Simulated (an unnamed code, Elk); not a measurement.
Deep levels in TbZn

```
Tb Zn
1.0
     3.56600    0.00000    0.00000
     0.00000    3.56600    0.00000
     0.00000    0.00000    3.56600
Tb Zn
1 1
Direct
  0.00000 0.00000 0.00000
  0.50000 0.50000 0.50000
```

Atoms are numbered in the order listed.

The cell is COD entry 1539648, as deposited and not checked against the literature; nothing was relaxed.

Where the f shell is localised, expect the real compound to differ from this run without U.

Runs of this kind can end on a higher state of the open shell or of the magnetic order, so this needn't be the ground state of the method.

Theory: Elk 11.2.3 with local patches, DFT, PBE, all-electron APW+lo, Dirac cores, scalar-relativistic bands.

Settings: a Γ-centred 9×9×9 k mesh, Fermi–Dirac smearing of 0.0272 eV, R·Kmax = 8 on the mean sphere radius, lmax = 10, spin-polarised from start moments Tb1 up, ending with a cell moment of 6.11 μB; the unnamed code's LAPW agrees with Elk's plain run of this crystal in finding no gap and within 0.2 μB a magnetic atom in the moment (where the two part, Elk's levels and gaps are left out).

Levels are Kohn–Sham eigenvalues in eV below the Fermi level. Cores are solved by the Dirac equation on point nuclei, without Breit or QED terms; the bands are scalar-relativistic. These are initial-state values: measured binding energies are usually larger (except deep s levels of the heaviest atoms), while splittings and shifts carry over better.

Zn2 (sphere radius 2.40 bohr, 28.94 e inside): 1s 9520.2, 2s 1154.89, 2p1/2 1016.66, 2p3/2 992.79, 3s 125.99

Problem. List the core levels of Tb1.

Solution. 1s 51805.6, 2s 8583.0, 2p1/2 8155.6, 2p3/2 7409.0, 3s 1903.93, 3p1/2 1718.27, 3p3/2 1564.15, 3d3/2 1244.63, 3d5/2 1211.02, 4s 376.88, 4p1/2 304.12, 4p3/2 269.72, 4d3/2 149.94, 4d5/2 143.71.

Problem. What are the spin–orbit splittings of the core shells of Tb1?

Solution. 2p 746.6 eV, 3p 154.1 eV, 3d 33.6 eV, 4p 34.4 eV, 4d 6.2 eV.

Wall time of the runs with 2 atoms in the input: unnamed code, 1.7 min on one thread of Arm Neoverse V1. The times give a sense of scale. Some hosts were shared, so the times are rough. The unnamed code was a development build.
